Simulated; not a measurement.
**Structures of TaBiO$_{4}$: which is lowest?**

Plane-wave DFT with scalar-relativistic PAW potentials, cutoff 420 eV, Γ-centred meshes chosen by cell and gap, Gaussian smearing with energies taken to zero width. Every cell was relaxed (cell and atoms) in a run of its own, within the symmetry of its start. Functional: PBE.

Relaxed structures (starts from databases or built by putting these elements on another compound's sites):
A. Cmcm, 12 atoms in the computed cell, a = 3.941 Å, b = 15.598 Å, c = 5.697 Å; sites (symmetry × multiplicity) Ta m2m × 4, Bi m2m × 4, O 2/m.. × 4 + m.. × 8 + m2m × 4; start: database
B. I4_1/amd, 12 atoms in the computed cell, a = 7.529 Å, c = 6.842 Å; sites (symmetry × multiplicity) Ta -4m2 × 4, Bi -4m2 × 4, O .m. × 16; start: built

Task: Rank them by energy. Could pressure change the order?

Result:
```tsv
structure	group	E − E(lowest) (meV/atom)	V (Å³/atom)	gap on mesh (eV)
A	Cmcm	0.0	14.59	2.30
B	I4_1/amd	115	16.16	2.98
```

A is lowest, 115 meV/atom under B. The lowest is also the densest of these, so pressure wouldn't bring one of the others in at first order. Other structures may lie lower than all of these, and vibrations aren't counted.

Spin-orbit coupling is left out, which matters for the bands of heavy elements. For Tl, Pb and Bi spin-orbit coupling shifts energies too.

Time and hardware: of two timed runs behind this (PBE cell relaxation; inputs of 12 atoms), the shorter took 2.7 min of wall time and the longer 5.4 min, on one thread of Arm Neoverse V1. Launch command: `dft run input.yaml --threads 1 --pin off --max-ram 2560MiB --backend cpu --events-out ev --progress --plain --runs-dir out`. The hosts were shared, so the times are rough. The program was a development build.
